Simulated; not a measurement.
**CsHF2: the cell at several levels of theory**

Aim: relax CsHF2 (database structure) with PBE and r2SCAN and see how far the functionals disagree on the cell.

Code: an electronic-structure code. PAW datasets, plane waves, zero pressure. Spin-unpolarised throughout; all numbers are computed.

## Step 1: The cell

Space group I4/mcm (No. 140), tetragonal; a = 6.113 Å, c = 7.778 Å in the conventional setting, 18.16 Å³ an atom. Cs has 8 F at 3.08 Å; H has 2 F at 1.14 Å; F has 1 H at 1.14 Å.

The structure in full:

```cif
data_structure
_symmetry_space_group_name_H-M 'I4/mcm'
_symmetry_Int_Tables_number 140
_cell_length_a 6.1126
_cell_length_b 6.1126
_cell_length_c 7.7777
_cell_angle_alpha 90.000
_cell_angle_beta 90.000
_cell_angle_gamma 90.000
_cell_volume 290.60
loop_
_atom_site_label
_atom_site_type_symbol
_atom_site_symmetry_multiplicity
_atom_site_Wyckoff_symbol
_atom_site_fract_x
_atom_site_fract_y
_atom_site_fract_z
_atom_site_occupancy
Cs1 Cs 4 a 0.00000 0.00000 0.75000 1
H1 H 4 d 0.00000 0.50000 0.00000 1
F1 F 8 h 0.36801 0.86801 0.50000 1
```

## Step 2: PBE: cell and atoms

File input.yaml:

```yaml
crystal:
  lattice:
    - [-3.0562978523, 3.0562978523, 3.8888250456]
    - [3.0562978523, -3.0562978523, 3.8888250456]
    - [3.0562978523, 3.0562978523, -3.8888250456]
  atoms:
    - { symbol: Cs, position: [0.75, 0.75, 0.0] }
    - { symbol: Cs, position: [0.25, 0.25, 0.0] }
    - { symbol: H, position: [0.5, 0.0, 0.5] }
    - { symbol: H, position: [0.0, 0.5, 0.5] }
    - { symbol: F, position: [0.36801369, 0.86801369, 0.23602739] }
    - { symbol: F, position: [0.86801369, 0.63198631, 0.5] }
    - { symbol: F, position: [0.63198631, 0.13198631, 0.76397261] }
    - { symbol: F, position: [0.13198631, 0.36801369, 0.5] }
kpoints:
  mp_grid: { grid: [6, 6, 6] }
hamiltonian:
  xc: pbe
scf:
  occupations: { method: fermi_dirac, width: 0.02 }
relax:
  f_tol: 0.005
  cell: {}
```

The run is started by

```
dft run input.yaml --threads 4 --pin off --max-ram 5529MiB --backend cpu --events-out ev --progress --plain --runs-dir out
```

Output:

```text
Warning: RAYON_NUM_THREADS=4 ignored (pool sized by the plan → 4); use --threads N
Engine: dft, aarch64-unknown-linux-gnu
Pseudopotentials: kind: paw
Pseudopotential: Cs, paw, valence charge 9, recommended cutoff 420 eV (normal), Cs.paw
Pseudopotential: H, paw, valence charge 1, recommended cutoff 420 eV (normal), H.paw
Pseudopotential: F, paw, valence charge 7, recommended cutoff 420 eV (normal), F.paw
Functional definition: PBE
  parameter kappa = 0.804
  parameter beta = 0.06672455060314922
  exchange = pbe_x(kappa = kappa, mu = beta*pi^2/3)
  correlation = pbe_c(beta = beta)
Crystal: 8 atoms, lattice volume = 145.301 Å³
Basis set: ecut = 420 eV, 2877 PW (Γ), exchange–correlation on 80×80×80 points (8 copies of the dense FFT grid, shifted against one another)
Bands: 32, of which v1, the nominal top of the filled ones, is band 24 counted from 1 (23 counted from 0)
Symmetry: 16 space group operations
Space group: I4/mcm (ITA 140), of the structure as read, at distance tolerance 5.3e-5 Å
k-points: 30 of 216
Non-local potential: Cs, projectors of the file, l = 0: 3, l = 1: 2, l = 2: 2, l = 3: 2
Non-local potential: H, projectors of the file, l = 0: 2, l = 1: 1
Non-local potential: F, projectors of the file, l = 0: 2, l = 1: 2, l = 2: 1
PAW form: soft (Blöchl's): semilocal exchange-correlation on the pseudo side does not see the compensation charge
PAW one-centre angular grid: Cs, 194 points (default); XC on 64 Gauss nodes
PAW one-centre angular grid: H, 110 points (default); XC on 64 Gauss nodes
PAW one-centre angular grid: F, 110 points (default); XC on 64 Gauss nodes
Initial density: superposition of atomic densities (neutral atoms: chi_scale 0, normalization atom), corrected by the library's trained network
Initial wavefunctions: pseudopotential atomic-orbital guess
Functional: x = pbe(κ = 0.804, μ = 0.2195149727645171), c = pbe(β = 0.06672455060314922)
SCF iter   1: F=—  HF=-14613.742388 eV  |F-HF|=—  |Δ(HF+E_count)|=         —  Δρ=9.25e-4  dr2=6.34e-4  ethr=1.77e-3  ⟨swp⟩=8.0  Hψ=4870  notcnv=0  defer=1
preconditioner: auto → Resta (q_TF=auto, 2.268 Å⁻¹)  ε∞=2.8  [insulator: Δε(μ)=6.677 eV  Ē_g=16.093 eV  σ=0.020 eV  W_gap=1.00  n_scr=26 (ndim 8)  ℏωp=21.3 eV  f_vac=0.099  D(μ)=0.00/eV (n_scr^D=0)  ε∞_Penn≈2.8]
SCF iter   2: F=—  HF=-14613.744283 eV  |F-HF|=—  |Δ(HF+E_count)|=   1.89e-3  Δρ=5.49e-4  dr2=2.04e-4  ethr=1.32e-6  ⟨swp⟩=3.1  Hψ=2443  notcnv=0  defer=80
SCF iter   3: F=—  HF=-14613.744918 eV  |F-HF|=—  |Δ(HF+E_count)|=   6.35e-4  Δρ=2.82e-4  dr2=8.45e-5  ethr=4.24e-7  ⟨swp⟩=2.0  Hψ=1729  notcnv=0  defer=80
SCF iter   4: F=—  HF=-14613.744943 eV  |F-HF|=—  |Δ(HF+E_count)|=   2.53e-5  Δρ=6.11e-5  dr2=5.61e-6  ethr=1.76e-7  ⟨swp⟩=2.0  Hψ=1403  notcnv=0  defer=80
SCF iter   5: F=—  HF=-14613.744948 eV  |F-HF|=—  |Δ(HF+E_count)|=   4.37e-6  Δρ=1.22e-5  dr2=1.84e-7  ethr=1.17e-8  ⟨swp⟩=2.2  Hψ=1591  notcnv=0  defer=80
SCF iter   6: F=-14613.744948 eV  HF=-14613.744948 eV  |F-HF|=1.04e-8  |Δ(HF+E_count)|=   4.71e-7  Δρ=3.16e-6  dr2=1.30e-8  ethr=2.08e-10  ⟨swp⟩=4.7  Hψ=3223  notcnv=0
SCF 1 converged in 6 iterations: F = -14613.744948 eV  dr2 = 1.30e-8
relax step   1: F+E_penalty+E_count = -14613.74494813 eV  Δ(F+E_penalty+E_count) = +0.000e0 eV  max|allowed force component| = 1.213e-1 eV/Å  Δτ_max = 0.0000 Å  P = +1.796 GPa  Ω = 145.301 Å³  (6 SCF iters, dr2 threshold 1.00e-7 eV, accepted)
Crystal: 8 atoms, lattice volume = 158.003 Å³
Basis set: ecut = 420 eV, 3069 PW (Γ), exchange–correlation on 80×80×80 points (8 copies of the dense FFT grid, shifted against one another)
Initial density: handed on by an earlier stage of this run
Initial wavefunctions: those handed on with the density
iter 1 solved again at ethr=1.13e-4 eV; its pass at ethr=3.10e-3 eV (dr2=5.40e-2 eV) is discarded
SCF iter   1: F=—  HF=-14613.766816 eV  |F-HF|=—  |Δ(HF+E_count)|=         —  Δρ=6.37e-3  dr2=5.69e-2  ethr=1.13e-4  ⟨swp⟩=2.4  Hψ=5639  notcnv=0
preconditioner: auto → Resta (q_TF=auto, 2.237 Å⁻¹)  ε∞=2.7  [insulator: Δε(μ)=6.649 eV  Ē_g=15.903 eV  σ=0.020 eV  W_gap=1.00  n_scr=26 (ndim 8)  ℏωp=20.5 eV  f_vac=0.141  D(μ)=0.00/eV (n_scr^D=0)  ε∞_Penn≈2.7]
SCF iter   2: F=—  HF=-14613.751073 eV  |F-HF|=—  |Δ(HF+E_count)|=   1.57e-2  Δρ=3.35e-3  dr2=1.25e-2  ethr=1.13e-4  ⟨swp⟩=3.0  Hψ=1778  notcnv=0
SCF iter   3: F=—  HF=-14613.747679 eV  |F-HF|=—  |Δ(HF+E_count)|=   3.39e-3  Δρ=1.27e-3  dr2=3.56e-3  ethr=2.61e-5  ⟨swp⟩=2.0  Hψ=1877  notcnv=0  defer=79
SCF iter   4: F=—  HF=-14613.746733 eV  |F-HF|=—  |Δ(HF+E_count)|=   9.46e-4  Δρ=3.32e-4  dr2=1.26e-4  ethr=7.42e-6  ⟨swp⟩=2.3  Hψ=1544  notcnv=0  defer=79
SCF iter   5: F=—  HF=-14613.746830 eV  |F-HF|=—  |Δ(HF+E_count)|=   9.71e-5  Δρ=5.59e-5  dr2=3.30e-6  ethr=2.63e-7  ⟨swp⟩=2.1  Hψ=1432  notcnv=0  defer=79
SCF iter   6: F=-14613.746834 eV  HF=-14613.746833 eV  |F-HF|=1.53e-7  |Δ(HF+E_count)|=   3.65e-6  Δρ=7.09e-6  dr2=5.85e-8  ethr=1.67e-9  ⟨swp⟩=5.0  Hψ=3544  notcnv=0
SCF 2 converged in 6 iterations: F = -14613.746834 eV  dr2 = 5.85e-8
relax step   2: F+E_penalty+E_count = -14613.74683354 eV  Δ(F+E_penalty+E_count) = -1.885e-3 eV  max|allowed force component| = 1.294e-1 eV/Å  Δτ_max = 0.0296 Å  P = -0.475 GPa  Ω = 158.003 Å³  energy of the carried Pulay correction = -2.657e-2 eV  (6 SCF iters, dr2 threshold 8.00e-7 eV, accepted)
Crystal: 8 atoms, lattice volume = 153.722 Å³
Basis set: ecut = 420 eV, 2997 PW (Γ), exchange–correlation on 80×80×80 points (8 copies of the dense FFT grid, shifted against one another)
iter 1 solved again at ethr=1.58e-5 eV; its pass at ethr=3.10e-3 eV (dr2=7.59e-3 eV) is discarded
SCF iter   1: F=—  HF=-14613.770225 eV  |F-HF|=—  |Δ(HF+E_count)|=         —  Δρ=2.64e-3  dr2=7.77e-3  ethr=1.58e-5  ⟨swp⟩=2.6  Hψ=5530  notcnv=0
preconditioner: auto → Resta (q_TF=auto, 2.247 Å⁻¹)  ε∞=2.7  [insulator: Δε(μ)=6.483 eV  Ē_g=15.837 eV  σ=0.020 eV  W_gap=1.00  n_scr=26 (ndim 8)  ℏωp=20.7 eV  f_vac=0.115  D(μ)=0.00/eV (n_scr^D=0)  ε∞_Penn≈2.7]
SCF iter   2: F=—  HF=-14613.768259 eV  |F-HF|=—  |Δ(HF+E_count)|=   1.97e-3  Δρ=1.33e-3  dr2=1.42e-3  ethr=1.58e-5  ⟨swp⟩=2.0  Hψ=1665  notcnv=0
SCF iter   3: F=—  HF=-14613.767936 eV  |F-HF|=—  |Δ(HF+E_count)|=   3.23e-4  Δρ=5.71e-4  dr2=4.65e-4  ethr=2.96e-6  ⟨swp⟩=2.6  Hψ=1607  notcnv=0
SCF iter   4: F=—  HF=-14613.767821 eV  |F-HF|=—  |Δ(HF+E_count)|=   1.15e-4  Δρ=1.01e-4  dr2=1.25e-5  ethr=9.68e-7  ⟨swp⟩=2.2  Hψ=1444  notcnv=0
SCF iter   5: F=-14613.767828 eV  HF=-14613.767828 eV  |F-HF|=2.06e-7  |Δ(HF+E_count)|=   7.10e-6  Δρ=1.69e-5  dr2=2.82e-7  ethr=1.67e-9  ⟨swp⟩=3.9  Hψ=4318  notcnv=0
SCF 3 converged in 5 iterations: F = -14613.767828 eV  dr2 = 2.82e-7
relax step   3: F+E_penalty+E_count = -14613.76782808 eV  Δ(F+E_penalty+E_count) = -2.099e-2 eV  max|allowed force component| = 5.032e-2 eV/Å  Δτ_max = 0.0126 Å  P = +0.074 GPa  Ω = 153.722 Å³  energy of the carried Pulay correction = -1.786e-2 eV  (5 SCF iters, dr2 threshold 8.00e-7 eV, accepted)
[... 9 lines left out ...]
relax step   4: F+E_penalty+E_count = -14613.76861861 eV  Δ(F+E_penalty+E_count) = -7.905e-4 eV  max|allowed force component| = 1.156e-2 eV/Å  Δτ_max = 0.0021 Å  P = +0.032 GPa  Ω = 153.522 Å³  energy of the carried Pulay correction = -1.745e-2 eV  (5 SCF iters, dr2 threshold 1.58e-7 eV, accepted)
[... 8 lines left out ...]
relax step   5: F+E_penalty+E_count = -14613.76853056 eV  Δ(F+E_penalty+E_count) = +8.805e-5 eV  max|allowed force component| = 1.464e-4 eV/Å  Δτ_max = 0.0004 Å  P = +0.000 GPa  Ω = 153.575 Å³  energy of the carried Pulay correction = -1.756e-2 eV  (4 SCF iters, dr2 threshold 8.36e-9 eV, accepted)
[... 10 lines left out ...]
relax step   6: F+E_penalty+E_count = -14613.79333896 eV  Δ(F+E_penalty+E_count) = -2.481e-2 eV  max|allowed force component| = 1.745e-3 eV/Å  Δτ_max = 0.0000 Å  P = +0.302 GPa  Ω = 153.575 Å³  stress off target by 3.13e-1 GPa  SCF on the basis re-selected at this cell (its energy is not comparable with the rows above)  (6 SCF iters)
[... 10 lines left out ...]
relax step   7: F+E_penalty+E_count = -14613.79166599 eV  Δ(F+E_penalty+E_count) = +1.673e-3 eV  max|allowed force component| = 8.295e-4 eV/Å  Δτ_max = 0.0037 Å  P = +0.072 GPa  Ω = 155.305 Å³  energy of the carried Pulay correction = -3.710e-3 eV  (5 SCF iters, dr2 threshold 2.45e-7 eV, accepted)
[... 10 lines left out ...]
relax step   8: F+E_penalty+E_count = -14613.79061171 eV  Δ(F+E_penalty+E_count) = +1.054e-3 eV  max|allowed force component| = 4.148e-3 eV/Å  Δτ_max = 0.0012 Å  P = -0.002 GPa  Ω = 155.839 Å³  energy of the carried Pulay correction = -4.894e-3 eV  (5 SCF iters, dr2 threshold 1.33e-8 eV, accepted)
iter 1 solved again at ethr=1.67e-7 eV; its pass at ethr=3.10e-3 eV (dr2=8.02e-5 eV) is discarded
SCF iter   1: F=—  HF=-14613.795483 eV  |F-HF|=—  |Δ(HF+E_count)|=         —  Δρ=1.22e-4  dr2=3.22e-6  ethr=1.67e-7  ⟨swp⟩=3.6  Hψ=7912  notcnv=0
preconditioner: auto → Resta (q_TF=auto, 2.242 Å⁻¹)  ε∞=2.7  [insulator: Δε(μ)=6.514 eV  Ē_g=15.831 eV  σ=0.020 eV  W_gap=1.00  n_scr=26 (ndim 8)  ℏωp=20.6 eV  f_vac=0.125  D(μ)=0.00/eV (n_scr^D=0)  ε∞_Penn≈2.7]
SCF iter   2: F=—  HF=-14613.795590 eV  |F-HF|=—  |Δ(HF+E_count)|=   1.07e-4  Δρ=5.25e-5  dr2=8.70e-7  ethr=6.70e-9  ⟨swp⟩=2.0  Hψ=1680  notcnv=0
SCF iter   3: F=—  HF=-14613.795615 eV  |F-HF|=—  |Δ(HF+E_count)|=   2.51e-5  Δρ=2.47e-5  dr2=1.06e-7  ethr=1.81e-9  ⟨swp⟩=2.1  Hψ=1395  notcnv=0
SCF iter   4: F=—  HF=-14613.795621 eV  |F-HF|=—  |Δ(HF+E_count)|=   6.11e-6  Δρ=6.30e-7  dr2=1.49e-10  ethr=2.21e-10  ⟨swp⟩=2.0  Hψ=1680  notcnv=0
SCF iter   5: F=-14613.795621 eV  HF=-14613.795621 eV  |F-HF|=2.91e-11  |Δ(HF+E_count)|=  4.37e-10  Δρ=1.87e-7  dr2=2.39e-11  ethr=1.00e-12  ⟨swp⟩=5.5  Hψ=3561  notcnv=0
SCF 9 converged in 5 iterations: F = -14613.795621 eV  dr2 = 2.39e-11
relax step   9: F+E_penalty+E_count = -14613.79562073 eV  Δ(F+E_penalty+E_count) = -5.009e-3 eV  max|allowed force component| = 4.457e-3 eV/Å  Δτ_max = 0.0000 Å  P = +0.023 GPa  Ω = 155.839 Å³  stress off target by 4.05e-2 GPa  SCF on the basis re-selected at this cell (its energy is not comparable with the rows above)  (5 SCF iters)
basis re-selected at this cell: Δ(F+E_penalty+E_count) = -5.009e-3 eV, ΔP = +0.025 GPa vs the last step (what re-selecting the basis moved, of the pressure what is left beyond the Pulay correction that the steps carried, after the strain that the cell walked since its last selection, with what the two solves' SCF thresholds leave and, on support functions, any second-order correction that the steps lacked; it is no measure of the basis error at this ecutwfc). This SCF's stress stands 4.05e-2 GPa from its target on what of the cell is left free (relax.cell.stress_tol is 5.00e-2 GPa) and its largest allowed force component is 4.46e-3 eV/Å (relax.f_tol is 5.00e-3 eV/Å): within both
SCF converged after 5 iterations
Free energy (F): -14613.795621 eV
Harris-Foulkes:  -14613.795621 eV  (|F-HF|=2.91e-11)
Internal energy: -14613.795621 eV  (E = F + TS)
E sigma→0 (E₀):  -14613.795621 eV
Fermi energy:    3.506225 eV
--- Per-component energies (eV) ---
  E_band       = -296.833321
  E_kinetic    = 1137.980561
  E_local      = -3364.966842  (includes V_loc(G=0)·N_el)
  E_nonlocal   = 356.506075
  E_hartree    = 1283.835070
  E_xc         = -687.717655
  E_vxc        = -687.620413  (∫ρ·V_xc dr)
  E_paw        = -10936.109627  (= ΣΔE_a)
  E_vpaw       = -306.409196  (= ΣTr[D̂ρ^β])
  E_aug_tail   = 0.006608  (compensation charges beyond the density's cutoff)
  E_ewald      = -2403.329809
  E_smearing   = -0.000000  (= −TS)
  E_closure    = -0.000000  (closes the sum)
  Σ components = -14613.795621   (vs F -14613.795621, Δ=0.00e0)
--- Forces (eV/Å), atoms counted from 1 ---
  atom   1  Cs     0.00000000     0.00000000     0.00000000
  atom   2  Cs    -0.00000000    -0.00000000     0.00000000
  atom   3  H     -0.00000000    -0.00000000    -0.00000000
  atom   4  H     -0.00000000     0.00000000     0.00000000
  atom   5  F      0.00445690     0.00445690     0.00000000
  atom   6  F     -0.00445690     0.00445690     0.00000000
  atom   7  F     -0.00445690    -0.00445690     0.00000000
  atom   8  F      0.00445690    -0.00445690     0.00000000
  max |Σ_I F_I| component: 2.60e-18 eV/Å
--- Stress (GPa, compression-positive) ---
        0.014176      -0.000000       0.000000
       -0.000000       0.014176       0.000000
        0.000000      -0.000000       0.040452
  P = ⅓ Tr σ = 0.0229 GPa (0.229 kbar)
--- Relaxed structure (7 steps of the walk, 7 accepted, 2 SCFs on fresh bases) ---
  F+E_penalty+E_count = -14613.79562073 eV   max|allowed force component| = 4.457e-3 eV/Å   (the final SCF, on the basis selected at the relaxed cell)
  cell:  # Å, volume = 155.8391 Å³
    - [-3.1365385330033138, 3.1365385330033138, 3.9601830657898627]
    - [3.1365385330033138, -3.1365385330033138, 3.9601830657898627]
    - [3.1365385330033138, 3.1365385330033138, -3.9601830657898627]
  atoms:
    - { symbol: Cs, position: [0.75, 0.75, -2.0065186164712656e-19] }
    - { symbol: Cs, position: [0.25, 0.25, -2.0065186164712644e-19] }
    - { symbol: H, position: [0.5, -1.4078887529936645e-19, 0.5] }
    - { symbol: H, position: [-5.986298634775996e-20, 0.5, 0.5] }
    - { symbol: F, position: [0.3702559167533809, 0.870255916753381, 0.2405118335067618] }
    - { symbol: F, position: [0.8702559167533809, 0.6297440832466191, 0.5000000000000001] }
    - { symbol: F, position: [0.6297440832466191, 0.1297440832466191, 0.7594881664932382] }
    - { symbol: F, position: [0.12974408324661912, 0.37025591675338093, 0.5] }
```

Run time: 14 s. Hardware: 4 threads of Arm Neoverse V2, shared host; peak memory 0.4 GiB.

Ionic steps:

| step | energy change (meV/atom) | largest force (eV/Å) | pressure (GPa) | volume (Å³/atom) |
| --- | --- | --- | --- | --- |
| 1 | 0.0 | 0.1213 | 1.80 | 18.163 |
| 2 | -0.2 | 0.1294 | -0.48 | 19.750 |
| 3 | -2.9 | 0.0503 | 0.07 | 19.215 |
| 4 | -3.0 | 0.0116 | 0.03 | 19.190 |
| 5 | -2.9 | 0.0001 | 0.00 | 19.197 |
| 6 | -6.0 | 0.0017 | 0.30 | 19.197 |
| 7 | -5.8 | 0.0008 | 0.07 | 19.413 |
| 8 | -5.7 | 0.0041 | 0.00 | 19.480 |
| 9 | -6.3 | 0.0045 | 0.02 | 19.480 |

Steps 6, 9 solve the same cell on a plane-wave basis chosen anew, so the energy can jump there without a move.

The table lists every geometry solved, with passes on a fresh basis, whose energies don't compare exactly with the rows above.

```
                       before   after   change
                a (Å)   6.113   6.273  +2.63 %
                c (Å)   7.778   7.920  +1.83 %
     volume (Å³/atom)  18.163  19.480  +7.25 %
shortest distance (Å)   1.141   1.151  +0.88 %
          space group  I4/mcm  I4/mcm     same
```

(Continued in part 2 of 2.)
